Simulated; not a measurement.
CaF₂: a sublattice moved along a line

These are results of DFT r2SCAN, scalar-relativistic, plane waves, PAW, not measurements. Cutoff 500 eV, Γ-centred 8×8×8 k-points, Gaussian smearing of 0.05 eV. No spin polarisation. Energies are free energies at this smearing, counted from the undisturbed cell; pressure is positive in compression.

The undisturbed cell (as given, not relaxed at this level; it stands at -1.1 GPa):

```xyz
3
Lattice="0.0000 2.7313 2.7313 2.7313 0.0000 2.7313 2.7313 2.7313 0.0000" Properties=species:S:1:pos:R:3 pbc="T T T"
Ca    0.0000    0.0000    0.0000
F     1.3656    1.3656    1.3656
F     4.0969    4.0969    4.0969
```

Every Ca atom is moved by x along the Cartesian unit vector (0.577, 0.577, 0.577); the cell and all other atoms stay fixed.

```csv
x (Å),ΔE (meV/cell),force along x on the moved atoms (eV/Å),pressure (GPa),gap on the mesh (eV)
-0.2000,99.5,1.07,0.6,7.91
-0.1000,23.5,0.48,-0.7,7.94
0.0000,0.0,0.00,-1.1,7.95
0.0250,1.4,-0.12,-1.1,7.95
0.0500,5.8,-0.23,-1.0,7.95
0.0750,13.1,-0.35,-0.9,7.95
0.1250,37.1,-0.61,?,?
0.1500,54.1,-0.75,-0.2,7.93
0.1750,74.8,-0.90,?,?
```

By symmetry 0.2000 repeats -0.2000, -0.1500 repeats 0.1500, 0.1000 repeats -0.1000, -0.0500 repeats 0.0500 in energy, with the opposite slope along the path.

Question: Give the withheld values.

Answer: pressure (GPa) at x (Å) = 0.1250: -0.4; gap on the mesh (eV) at x (Å) = 0.1250: 7.94; pressure (GPa) at x (Å) = 0.1750: 0.2; gap on the mesh (eV) at x (Å) = 0.1750: 7.92.

Time and hardware: 9 of the runs behind this (r2SCAN single point; inputs of 3 atoms) took 2.6 to 16 s of wall time each (median 13 s), on one thread of Arm Neoverse V2 or Intel Xeon at 2.5 GHz (Skylake/Cascade Lake). Launch command: `dft run input.yaml --threads 1 --pin off --max-ram 2560MiB --backend cpu --events-out ev --progress --plain --runs-dir out`. The hosts were shared, so the times are rough. The program was a development build.
